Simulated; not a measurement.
**TiPt: how settings move the results**

The task, for TiPt: test the plane-wave cutoff.

Program: an electronic-structure code. Level of theory: DFT PBE, scalar-relativistic, plane waves, PAW. These are calculated values, not measurements.

2 further runs of the same task are left out: 1 that didn't finish, 1 set aside as unsound or not needed.

**1. The starting structure**

The structure is cubic, space group Pm-3m (No. 221). The conventional cell has a = 3.192 Å, b = 3.192 Å, c = 3.192 Å, α = 90.00°, β = 90.00°, γ = 90.00°. Ti (site symmetry m-3m) is surrounded by 8 Pt at 2.76 Å. Around Pt (site symmetry m-3m) lie 8 Ti at 2.76 Å.

As a file:

```cif
data_structure
_symmetry_space_group_name_H-M 'Pm-3m'
_symmetry_Int_Tables_number 221
_cell_length_a 3.1920
_cell_length_b 3.1920
_cell_length_c 3.1920
_cell_angle_alpha 90.000
_cell_angle_beta 90.000
_cell_angle_gamma 90.000
_cell_volume 32.52
loop_
_atom_site_label
_atom_site_type_symbol
_atom_site_symmetry_multiplicity
_atom_site_Wyckoff_symbol
_atom_site_fract_x
_atom_site_fract_y
_atom_site_fract_z
_atom_site_occupancy
Ti1 Ti 1 b 0.50000 0.50000 0.50000 1
Pt1 Pt 1 a 0.00000 0.00000 0.00000 1
```

Source of the structure: the Crystallography Open Database. It is taken as it stands there.

**2. The base input**

Input file input.yaml:

```yaml
crystal:
  lattice:
    - [3.192, 0.0, 0.0]
    - [0.0, 3.192, 0.0]
    - [0.0, 0.0, 3.192]
  atoms:
    - { symbol: Ti, position: [0.5, 0.5, 0.5] }
    - { symbol: Pt, position: [0.0, 0.0, 0.0] }
basis:
  ecutwfc: 420
kpoints:
  mp_grid: { grid: [14, 14, 14] }
hamiltonian:
  xc: pbe
scf:
  occupations: { method: gaussian, width: 0.1 }
output:
  forces: true
  stress: true
  eigenvalues: true
  populations: true
```

Its results, from an earlier run: -7512.1224 eV/atom at zero smearing, pressure -2.13 GPa, largest force 0.000 eV/Å, no gap on the mesh, in 6 SCF cycles and 1.9 s.

**3. Plane-wave cutoff: 200 eV**

input.yaml: that of step 2 with these lines changed.

```diff
@@ -9,3 +9,3 @@
 basis:
-  ecutwfc: 420
+  ecutwfc: 200
 kpoints:
@@ -20,2 +20 @@
   eigenvalues: true
-  populations: true
```

The program printed (excerpt; [...] marks lines left out):

```text
Warning: basis.ecutwfc = 200 eV is below the records' recommended 420 eV, and the density's cutoff is lower with it unless basis.ecutrho_ratio is high enough to keep the records' density cutoff: compare with a run at a higher cutoff
Warning: RAYON_NUM_THREADS=2 ignored (pool sized by the plan → 2); use --threads N
[...]
Pseudopotentials: kind: paw
Pseudopotential: Ti, paw, valence charge 12, recommended cutoff 420 eV (normal), Ti.paw
Pseudopotential: Pt, paw, valence charge 18, recommended cutoff 420 eV (normal), Pt.paw
Functional definition: PBE
[...]
Crystal: 2 atoms, lattice volume = 32.523 Å³
Basis set: ecut = 200 eV, 203 PW (Γ), exchange–correlation on 30×30×30 points (8 copies of the dense FFT grid, shifted against one another)
Bands: 19, of which v1, the nominal top of the filled ones, is band 15 counted from 1 (14 counted from 0)
Symmetry: 48 space group operations
Space group: Pm-3m (ITA 221), of the structure as read, at distance tolerance 3.2e-5 Å
k-points: 120 of 2744
[...]
SCF iter   1: F=—  HF=-15009.601314 eV  |F-HF|=—  |Δ(HF+E_count)|=         —  Δρ=1.26e-1  dr2=2.90e0  ethr=1.77e-3  ⟨swp⟩=3.7  Hψ=7962  notcnv=0
[...]
SCF iter   7: F=-15008.184249 eV  HF=-15008.184249 eV  |F-HF|=4.42e-10  |Δ(HF+E_count)|=   2.38e-8  Δρ=1.84e-6  dr2=9.27e-10  ethr=3.33e-10  ⟨swp⟩=3.6  Hψ=7010  notcnv=0
[...]
SCF converged after 7 iterations
Free energy (F): -15008.184249 eV
[...]
E sigma→0 (E₀):  -15008.176862 eV
Entropy (-TS):   -0.014773 eV (-7.386 meV/atom)
Fermi energy:    18.516163 eV
[...]
--- Forces (eV/Å), atoms counted from 1 ---
  atom   1  Ti     0.00000000    -0.00000000     0.00000000
  atom   2  Pt    -0.00000000     0.00000000     0.00000000
[...]
--- Stress (GPa, compression-positive) ---
        9.306293      -0.000000       0.000000
       -0.000000       9.306293       0.000000
        0.000000       0.000000       9.306293
  P = ⅓ Tr σ = 9.3063 GPa (93.063 kbar)
--- Band table (eV; the first three rows and the last of 120) ---
  k-point 0: bands = ["-83.0589", "-41.0929", "-36.0163", "-36.0163", "-36.0163", "-16.4301", "-16.4301", "-16.4301", "9.8300", "12.6634", "12.6634", "16.0753", "16.0753", "16.0753", "19.4572", "19.4572", "20.3121", "20.3121", "20.3121"]
[...]
```

Run time: 0.84 s. Hardware: 2 threads of an Arm CPU, shared host; peak memory 0.3 GiB.

Result: -7504.0884 eV/atom at zero smearing, pressure 9.31 GPa and no gap on the mesh. The log warns that the cutoff lies under the recommended one.

**4. Plane-wave cutoff: 250 eV**

input.yaml: that of step 3 with these lines changed.

```diff
@@ -9,3 +9,3 @@
 basis:
-  ecutwfc: 200
+  ecutwfc: 250
 kpoints:
```

The program printed (excerpt; [...] marks lines left out):

```text
Warning: basis.ecutwfc = 250 eV is below the records' recommended 420 eV, and the density's cutoff is lower with it unless basis.ecutrho_ratio is high enough to keep the records' density cutoff: compare with a run at a higher cutoff
Warning: RAYON_NUM_THREADS=2 ignored (pool sized by the plan → 2); use --threads N
[...]
[... 4 set-up lines as earlier in the session ...]
[...]
Crystal: 2 atoms, lattice volume = 32.523 Å³
Basis set: ecut = 250 eV, 257 PW (Γ), exchange–correlation on 36×36×36 points (8 copies of the dense FFT grid, shifted against one another)
Bands: 19, of which v1, the nominal top of the filled ones, is band 15 counted from 1 (14 counted from 0)
[... 2 set-up lines as earlier in the session ...]
k-points: 120 of 2744
[...]
SCF iter   1: F=—  HF=-15021.929114 eV  |F-HF|=—  |Δ(HF+E_count)|=         —  Δρ=3.42e-2  dr2=1.70e-1  ethr=1.77e-3  ⟨swp⟩=4.2  Hψ=8409  notcnv=0
[...]
SCF iter   6: F=-15021.849703 eV  HF=-15021.849703 eV  |F-HF|=3.17e-9  |Δ(HF+E_count)|=   6.12e-8  Δρ=3.81e-6  dr2=4.45e-9  ethr=3.33e-10  ⟨swp⟩=4.0  Hψ=6829  notcnv=0
[...]
SCF converged after 6 iterations
Free energy (F): -15021.849703 eV
[...]
E sigma→0 (E₀):  -15021.841976 eV
Entropy (-TS):   -0.015453 eV (-7.727 meV/atom)
Fermi energy:    18.385429 eV
[...]
--- Forces (eV/Å), atoms counted from 1 ---
  atom   1  Ti     0.00000000    -0.00000000     0.00000000
  atom   2  Pt    -0.00000000     0.00000000     0.00000000
[...]
--- Stress (GPa, compression-positive) ---
       -0.488971       0.000000       0.000000
        0.000000      -0.488971       0.000000
        0.000000       0.000000      -0.488971
  P = ⅓ Tr σ = -0.4890 GPa (-4.890 kbar)
--- Band table (eV; the first three rows and the last of 120) ---
  k-point 0: bands = ["-80.9864", "-39.6606", "-34.8701", "-34.8701", "-34.8701", "-15.6442", "-15.6442", "-15.6442", "9.7555", "12.9787", "12.9787", "15.4137", "15.4137", "15.4137", "19.0991", "19.0991", "20.8622", "20.8622", "20.8622"]
[...]
```

Wall time 1 s (2 threads of an Arm CPU, shared host); peak memory 0.31 GiB.

This run gives -7510.9210 eV/atom at zero smearing, pressure -0.49 GPa and no gap on the mesh. The log warns that the cutoff lies under the recommended one.

**5. Plane-wave cutoff set to 300 eV**

input.yaml: that of step 4 with these lines changed.

```diff
@@ -9,3 +9,3 @@
 basis:
-  ecutwfc: 250
+  ecutwfc: 300
 kpoints:
```

The program printed (excerpt; [...] marks lines left out):

```text
Warning: basis.ecutwfc = 300 eV is below the records' recommended 420 eV, and the density's cutoff is lower with it unless basis.ecutrho_ratio is high enough to keep the records' density cutoff: compare with a run at a higher cutoff
Warning: RAYON_NUM_THREADS=2 ignored (pool sized by the plan → 2); use --threads N
[...]
[... 4 set-up lines as earlier in the session ...]
[...]
Crystal: 2 atoms, lattice volume = 32.523 Å³
Basis set: ecut = 300 eV, 389 PW (Γ), exchange–correlation on 40×40×40 points (8 copies of the dense FFT grid, shifted against one another)
Bands: 19, of which v1, the nominal top of the filled ones, is band 15 counted from 1 (14 counted from 0)
[... 2 set-up lines as earlier in the session ...]
k-points: 120 of 2744
[...]
SCF iter   1: F=—  HF=-15023.982599 eV  |F-HF|=—  |Δ(HF+E_count)|=         —  Δρ=8.73e-3  dr2=1.24e-2  ethr=1.77e-3  ⟨swp⟩=4.0  Hψ=8700  notcnv=0
[...]
SCF iter   6: F=-15023.978710 eV  HF=-15023.978710 eV  |F-HF|=3.64e-12  |Δ(HF+E_count)|=   1.63e-8  Δρ=9.91e-7  dr2=9.41e-11  ethr=1.85e-10  ⟨swp⟩=2.1  Hψ=7386  notcnv=0
[...]
SCF converged after 6 iterations
Free energy (F): -15023.978710 eV
[...]
E sigma→0 (E₀):  -15023.970652 eV
Entropy (-TS):   -0.016116 eV (-8.058 meV/atom)
Fermi energy:    18.363284 eV
[...]
--- Forces (eV/Å), atoms counted from 1 ---
  atom   1  Ti     0.00000000     0.00000000    -0.00000000
  atom   2  Pt    -0.00000000    -0.00000000    -0.00000000
[...]
--- Stress (GPa, compression-positive) ---
       -2.585121       0.000000       0.000000
        0.000000      -2.585121       0.000000
        0.000000       0.000000      -2.585121
  P = ⅓ Tr σ = -2.5851 GPa (-25.851 kbar)
--- Band table (eV; the first three rows and the last of 120) ---
  k-point 0: bands = ["-80.5205", "-39.3436", "-34.6719", "-34.6719", "-34.6719", "-15.4906", "-15.4906", "-15.4906", "9.7521", "12.8099", "12.8099", "15.3885", "15.3885", "15.3885", "18.9534", "18.9534", "20.5340", "20.5340", "20.5340"]
[...]
```

Wall time 1.1 s (2 threads of an Arm CPU, shared host); peak memory 0.33 GiB.

This run gives -7511.9853 eV/atom at zero smearing, pressure -2.59 GPa and no gap on the mesh. The log warns that the cutoff lies under the recommended one.

**6. Plane-wave cutoff: 350 eV**

input.yaml: that of step 5 with these lines changed.

```diff
@@ -9,3 +9,3 @@
 basis:
-  ecutwfc: 300
+  ecutwfc: 350
 kpoints:
```

The program printed (excerpt; [...] marks lines left out):

```text
Warning: basis.ecutwfc = 350 eV is below the records' recommended 420 eV, and the density's cutoff is lower with it unless basis.ecutrho_ratio is high enough to keep the records' density cutoff: compare with a run at a higher cutoff
Warning: RAYON_NUM_THREADS=2 ignored (pool sized by the plan → 2); use --threads N
[...]
[... 4 set-up lines as earlier in the session ...]
[...]
Crystal: 2 atoms, lattice volume = 32.523 Å³
Basis set: ecut = 350 eV, 461 PW (Γ), exchange–correlation on 40×40×40 points (8 copies of the dense FFT grid, shifted against one another)
Bands: 19, of which v1, the nominal top of the filled ones, is band 15 counted from 1 (14 counted from 0)
[... 2 set-up lines as earlier in the session ...]
k-points: 120 of 2744
[...]
SCF iter   1: F=—  HF=-15024.237317 eV  |F-HF|=—  |Δ(HF+E_count)|=         —  Δρ=4.10e-3  dr2=4.23e-3  ethr=1.77e-3  ⟨swp⟩=4.0  Hψ=8838  notcnv=0
[...]
SCF iter   6: F=-15024.237053 eV  HF=-15024.237053 eV  |F-HF|=1.53e-10  |Δ(HF+E_count)|=   1.59e-9  Δρ=9.84e-7  dr2=1.84e-10  ethr=3.79e-11  ⟨swp⟩=2.0  Hψ=7039  notcnv=0
[...]
SCF converged after 6 iterations
Free energy (F): -15024.237053 eV
[...]
E sigma→0 (E₀):  -15024.229038 eV
Entropy (-TS):   -0.016030 eV (-8.015 meV/atom)
Fermi energy:    18.373076 eV
[...]
--- Forces (eV/Å), atoms counted from 1 ---
  atom   1  Ti     0.00000000     0.00000000     0.00000000
  atom   2  Pt    -0.00000000     0.00000000    -0.00000000
[...]
--- Stress (GPa, compression-positive) ---
       -2.132474       0.000000       0.000000
        0.000000      -2.132474       0.000000
        0.000000       0.000000      -2.132474
  P = ⅓ Tr σ = -2.1325 GPa (-21.325 kbar)
--- Band table (eV; the first three rows and the last of 120) ---
  k-point 0: bands = ["-80.4257", "-39.2804", "-34.6181", "-34.6181", "-34.6181", "-15.4398", "-15.4398", "-15.4398", "9.7550", "12.8049", "12.8049", "15.3980", "15.3980", "15.3980", "18.9804", "18.9804", "20.5361", "20.5361", "20.5361"]
[...]
```

Run time: 1.2 s. Hardware: 2 threads of an Arm CPU, shared host; peak memory 0.34 GiB.

Result: -7512.1145 eV/atom at zero smearing, pressure -2.13 GPa and no gap on the mesh. The log warns that the cutoff lies under the recommended one.

**7. Plane-wave cutoff set to 500 eV**

input.yaml: that of step 6 with these lines changed.

```diff
@@ -9,3 +9,3 @@
 basis:
-  ecutwfc: 350
+  ecutwfc: 500
 kpoints:
```

The program printed (excerpt; [...] marks lines left out):

```text
[...]
SCF converged after 6 iterations
Free energy (F): -15024.255382 eV
[...]
E sigma→0 (E₀):  -15024.247373 eV
Entropy (-TS):   -0.016017 eV (-8.009 meV/atom)
Fermi energy:    18.374019 eV
[...]
--- Forces (eV/Å), atoms counted from 1 ---
  atom   1  Ti     0.00000000    -0.00000000     0.00000000
  atom   2  Pt    -0.00000000    -0.00000000    -0.00000000
[...]
--- Stress (GPa, compression-positive) ---
       -2.141259       0.000000       0.000000
        0.000000      -2.141259       0.000000
        0.000000       0.000000      -2.141259
  P = ⅓ Tr σ = -2.1413 GPa (-21.413 kbar)
--- Band table (eV; the first three rows and the last of 120) ---
  k-point 0: bands = ["-80.4232", "-39.2739", "-34.6143", "-34.6143", "-34.6143", "-15.4343", "-15.4343", "-15.4343", "9.7550", "12.8058", "12.8058", "15.3985", "15.3985", "15.3985", "18.9819", "18.9819", "20.5385", "20.5385", "20.5385"]
[...]
```

Run time: 1.8 s. Hardware: 2 threads of an Arm CPU, shared host; peak memory 0.37 GiB.

Read-out: -7512.1237 eV/atom at zero smearing, pressure -2.14 GPa and no gap on the mesh.

**8. Plane-wave cutoff set to 600 eV**

input.yaml: that of step 7 with these lines changed.

```diff
@@ -9,3 +9,3 @@
 basis:
-  ecutwfc: 500
+  ecutwfc: 600
 kpoints:
```

The program printed (excerpt; [...] marks lines left out):

```text
Warning: RAYON_NUM_THREADS=2 ignored (pool sized by the plan → 2); use --threads N
[...]
[... 4 set-up lines as earlier in the session ...]
[...]
Crystal: 2 atoms, lattice volume = 32.523 Å³
Basis set: ecut = 600 eV, 1045 PW (Γ), exchange–correlation on 54×54×54 points (8 copies of the dense FFT grid, shifted against one another)
Bands: 19, of which v1, the nominal top of the filled ones, is band 15 counted from 1 (14 counted from 0)
[... 2 set-up lines as earlier in the session ...]
k-points: 120 of 2744
[...]
SCF iter   1: F=—  HF=-15024.256124 eV  |F-HF|=—  |Δ(HF+E_count)|=         —  Δρ=4.01e-3  dr2=4.01e-3  ethr=1.77e-3  ⟨swp⟩=4.3  Hψ=8892  notcnv=0
[...]
SCF iter   6: F=-15024.256146 eV  HF=-15024.256146 eV  |F-HF|=1.26e-10  |Δ(HF+E_count)|=  6.22e-10  Δρ=9.42e-7  dr2=2.02e-10  ethr=8.82e-11  ⟨swp⟩=2.1  Hψ=7691  notcnv=0
[...]
SCF converged after 6 iterations
Free energy (F): -15024.256146 eV
[...]
E sigma→0 (E₀):  -15024.248137 eV
Entropy (-TS):   -0.016017 eV (-8.008 meV/atom)
Fermi energy:    18.373925 eV
[...]
--- Forces (eV/Å), atoms counted from 1 ---
  atom   1  Ti     0.00000000    -0.00000000    -0.00000000
  atom   2  Pt    -0.00000000    -0.00000000    -0.00000000
[...]
--- Stress (GPa, compression-positive) ---
       -2.142728       0.000000       0.000000
        0.000000      -2.142728       0.000000
        0.000000       0.000000      -2.142728
  P = ⅓ Tr σ = -2.1427 GPa (-21.427 kbar)
--- Band table (eV; the first three rows and the last of 120) ---
  k-point 0: bands = ["-80.4240", "-39.2741", "-34.6146", "-34.6146", "-34.6146", "-15.4345", "-15.4345", "-15.4345", "9.7548", "12.8057", "12.8057", "15.3984", "15.3984", "15.3984", "18.9818", "18.9818", "20.5383", "20.5383", "20.5383"]
[...]
```

Run time: 2.6 s. Hardware: 2 threads of an Arm CPU, shared host; peak memory 0.4 GiB.

Result: -7512.1241 eV/atom at zero smearing, pressure -2.14 GPa and no gap on the mesh.

**9. Summary: the plane-wave cutoff**

ΔE: energy per atom at zero smearing, less that of the run at 600 eV. Pressure is positive in compression and holds a correction for the finite cutoff (Pulay stress).

| cutoff (eV) | ΔE (meV/atom) | pressure (GPa) | plane waves at Γ | SCF cycles | CPU time |
| --- | --- | --- | --- | --- | --- |
| 200 | 8036 | 9.31 | 203 | 7 | 1.5 s |
| 250 | 1203 | -0.49 | 257 | 6 | 1.9 s |
| 300 | 139 | -2.59 | 389 | 6 | 2.1 s |
| 350 | 9.55 | -2.13 | 461 | 6 | 2.2 s |
| 420 | 1.71 | -2.13 | 619 | 6 | 3.8 s |
| 500 | 0.38 | -2.14 | 799 | 6 | 3.5 s |
| 600 | 0.00 | -2.14 | 1045 | 6 | 5 s |

Times: CPU seconds on a shared machine, a rough guide.

**10. Outcome**

| quantity | value |
| --- | --- |
| plane-wave cutoff: within 10 and 1 meV/atom of 600 eV from | 350 eV; 500 eV |

What this shows: In the sweep of the plane-wave cutoff, 500 eV already comes within 1 meV/atom of the reference, and so do all later runs, at about 0.71 of the reference's time. The reference is only the best run made, not a proven limit. Total energies converge more slowly with the cutoff than differences between like structures do. The pressure is off by up to 11.4 GPa. Spin-orbit coupling is left out for Pt. In some runs cutoff or mesh lie under the advised values, so their numbers carry a basis error.
